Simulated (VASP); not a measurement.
**CaGaSi under changes of volume**

One of the cells (21.905 Å³/atom); the others are scaled copies at fixed shape and fractional positions:

```
Ga Ca Si
1.0
     4.13512    0.00000    0.00000
    -2.06756    3.58112    0.00000
     0.00000    0.00000    4.43768
Ga Ca Si
1 1 1
Direct
  0.00000 0.00000 0.50000
  0.66667 0.33333 0.00000
  0.33333 0.66667 0.50000
```

The cell comes from a database or a generator and needn't be the stable form of this composition.

| Item | Value |
| --- | --- |
| Program | VASP 6.6.1 |
| Functional | PBE |
| Potentials or basis | VASP PAW PBE potentials, release 64 (Ga_d, Ca_sv, Si) |
| Cutoff | 520 eV |
| k mesh | 8 × 8 × 6 |
| Occupations | fermi-dirac, width 0.05 eV |
| Spin | no spin polarisation |

```tsv
volume (Å³/atom)	energy over the lowest point (meV/atom)	pressure (GPa)
20.187	29.03	5.9
20.616	15.56	4.2
21.046	?	?
21.905	0.00	-0.1
22.334	1.75	-1.2
22.764	6.34	-2.2
```

Q: What does the run at 21.046 Å³/atom give?

A: Energy over the lowest point 6.53 meV/atom; pressure 2.6 GPa.

Worked out: A Birch-Murnaghan fit of order 3 (a polynomial in V^(-2/3)) to the other rows has its minimum at 21.88 Å³/atom with B0 = V·E''(V) = 61 GPa and B' = 4.6 at fixed shape and positions, which overstates the stiffness. It gives 6.51 meV/atom at 21.046 Å³/atom, against the run's 6.53, and -dE/dV = 2.6 GPa, against 2.6.

Energies are extrapolated to zero smearing.

Timing: 6 timed runs behind this (PBE equation of state; inputs of 3 atoms) took 54 to 64 s of wall time each (median 62 s), on one MPI rank of Intel Xeon Platinum 8488C (Sapphire Rapids). Launch command: `mpirun -np 1 vasp_std > vasp.out`. The hosts were shared with other jobs, which can slow a run.
